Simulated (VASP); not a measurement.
NbTe4:

```
Nb Te
1.0
     6.49900    0.00000    0.00000
     0.00000    6.49900    0.00000
     0.00000    0.00000    6.83700
Nb Te
2 8
Cartesian
  0.0000 0.0000 1.7092
  0.0000 0.0000 5.1277
  0.9261 2.1551 0.0000
  4.3439 0.9261 0.0000
  5.5729 4.3439 0.0000
  2.1551 5.5729 0.0000
  5.5729 2.1551 3.4185
  2.1551 0.9261 3.4185
  0.9261 4.3439 3.4185
  4.3439 5.5729 3.4185
```

* Program: VASP 6.6.1
* Task: relaxation of cell and atoms
* Functional: LDA
* Potentials or basis: VASP PAW LDA potentials, release 64 (Nb_sv, Te)
* Cutoff: 600 eV
* k mesh: 6 × 6 × 6
* Occupations: methfessel-paxton, width 0.1 eV
* Spin: no spin polarisation

At the start: pressure -2.4 GPa; volume 28.88 Å³/atom.

Task: How do energy, volume and symmetry change on relaxing?

Result: Over 12 steps the energy falls by 15.8 meV/atom and the volume is 27.96 Å³/atom (-3.2 %); space group P4/mcc (No. 124, to 0.05 Å).

Step by step:
| step | energy change (eV) | largest force (eV/Å) | pressure (GPa) | volume (Å³) |
| --- | --- | --- | --- | --- |
| 1 | 0.0000 | 0.5242 | -2.42 | 288.77 |
| 2 | -0.0484 | 0.4130 | 3.02 | 270.94 |
| 3 | -0.1154 | 0.3222 | 0.50 | 278.40 |
| 4 | -0.1503 | 0.1163 | 0.15 | 279.14 |
| 5 | -0.1529 | 0.0468 | 0.03 | 279.41 |
| 6 | -0.1565 | 0.0288 | -0.01 | 279.67 |
| 7 | -0.1581 | 0.0086 | -0.07 | 280.00 |
| 8 | -0.1581 | 0.0094 | -0.07 | 279.98 |
| 9 | -0.1581 | 0.0211 | 0.07 | 279.43 |
| 10 | -0.1581 | 0.0159 | 0.04 | 279.65 |
| 11 | -0.1581 | 0.0146 | 0.02 | 279.71 |
| 12 | -0.1582 | 0.0080 | -0.01 | 279.62 |

Final structure:
```yaml
crystal:
  lattice:
    - [6.44613, 0.00000, 0.00000]
    - [0.00000, 6.44613, 0.00000]
    - [0.00000, 0.00000, 6.72939]
  atoms:
    - { symbol: Nb, position: [0.00000, 0.00000, 0.25000] }
    - { symbol: Nb, position: [0.00000, 0.00000, 0.75000] }
    - { symbol: Te, position: [0.14607, 0.32584, 0.00000] }
    - { symbol: Te, position: [0.67416, 0.14607, 0.00000] }
    - { symbol: Te, position: [0.85393, 0.67416, 0.00000] }
    - { symbol: Te, position: [0.32584, 0.85393, 0.00000] }
    - { symbol: Te, position: [0.85393, 0.32584, 0.50000] }
    - { symbol: Te, position: [0.32584, 0.14607, 0.50000] }
    - { symbol: Te, position: [0.14607, 0.67416, 0.50000] }
    - { symbol: Te, position: [0.67416, 0.85393, 0.50000] }
```

The LDA cell relaxation behind this (10 atoms in its input) took 26 min of wall time on 4 MPI ranks of Intel Xeon Platinum 8259CL (Skylake/Cascade Lake). Launch command: `mpirun -np 4 vasp_std > vasp.out`. The host was shared with other jobs, which can slow a run.
